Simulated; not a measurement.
## Stress against strain in ScCuO$_{2}$

```xyz
4
Lattice="1.6077 0.9282 5.6963 -1.6077 0.9282 5.6963 0.0000 -1.8565 5.6963" Properties=species:S:1:pos:R:3 pbc="T T T"
Sc    0.0000    0.0000    8.5445
Cu    0.0000    0.0000    0.0000
O     0.0000    0.0000    1.7978
O     0.0000    0.0000   15.2912
```

Atom numbers follow the list: Sc1, Cu2, O3, O4.

The geometry is COD entry 1539824, unchecked; take it as a test cell.

Computed with DFT, PBEsol, all-electron LAPW, scalar-relativistic.

Sampling and basis: a Γ-centred 12×12×12 k mesh, Fermi–Dirac smearing of 0.05 eV, basis error target 1 meV/atom, no spin polarisation.

The strain is applied along the Cartesian axes of the cell as listed (the other components stay zero). Fractional coordinates are held (clamped ions).

σ is the change of stress from the unstrained cell, whose pressure is -2.83 GPa (positive in compression); in σ tension is positive, so slopes are stress–strain coefficients at that pressure.

Only quantities that a quadratic follows smoothly over the whole series are listed; rougher ones are left out.

```
    εzz  σzz (GPa)  σxx (GPa)
-0.0200      -9.95      -1.49
 0.0000       0.00       0.00
 0.0100       4.36       0.68
 0.0200       8.36       1.31
```

(1) Fit the series and read off the stiffness at zero strain.

(2) One run, at εzz = -0.0100, is withheld. Predict its row.

## Answers

(1) Least-squares fits y = p0 + p1 x + p2 x² to the rows give σzz (GPa): p1 = 458, p2 = -2000; σxx (GPa): p1 = 70, p2 = -230. So C33 = 458 GPa and C13 = 70 GPa, for these axes.

(2) The fits give -4.78, -0.72; the run gave -4.76, -0.72.

Timing: 5 timed runs behind this (inputs of 4 atoms) needed 3 to 5.3 min of wall time each (median 3.3 min), on one thread of Arm Neoverse V1 or Arm Neoverse V2. Launch command: `dft run input.yaml --threads 1 --pin off --max-ram 4096MiB --backend cpu --events-out ev --progress --plain --runs-dir out`. The hosts were shared with other jobs. The program was a development build.
